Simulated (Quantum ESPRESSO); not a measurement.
CuI (Marshite):

```
I Cu
1.0
     0.00000    3.03150    3.03150
     3.03150    0.00000    3.03150
     3.03150    3.03150    0.00000
I Cu
1 1
Cartesian
  0.0000 0.0000 0.0000
  4.5473 4.5473 4.5473
```

Base run:

```yaml
Program: Quantum ESPRESSO 7.5
Functional: PBE
Potentials_or_basis: unnamed-code NC SR PBE
Cutoff: 1252 eV
Density_cutoff: 5007 eV
k_mesh: 8 × 8 × 8
Occupations: fermi-dirac, width 0.05 eV
Spin: no spin polarisation
```

Its results: band gap on the k mesh 1.14 eV, direct.

Problem. The run is repeated on the same cell with these changes: potentials or basis from unnamed-code NC SR PBE to PseudoDojo 0.4 FR PBE standard; spin from no spin polarisation to spin-orbit coupling, no magnetisation. What comes out?

Solution. Band gap on the k mesh 0.94 eV, direct.

Spin-orbit coupling splits the band edges, which narrows the gap.

Caveats: spin-orbit coupling is left out, which moves the levels of the heavy elements (some runs).

Wall-clock times with 2 atoms in the input: PBE band structure, 4.1 min; PBE band structure with spin-orbit coupling, 14 min. They ran on one thread of Arm Neoverse V1. This isn't a like-for-like benchmark. The hosts were shared with other jobs.
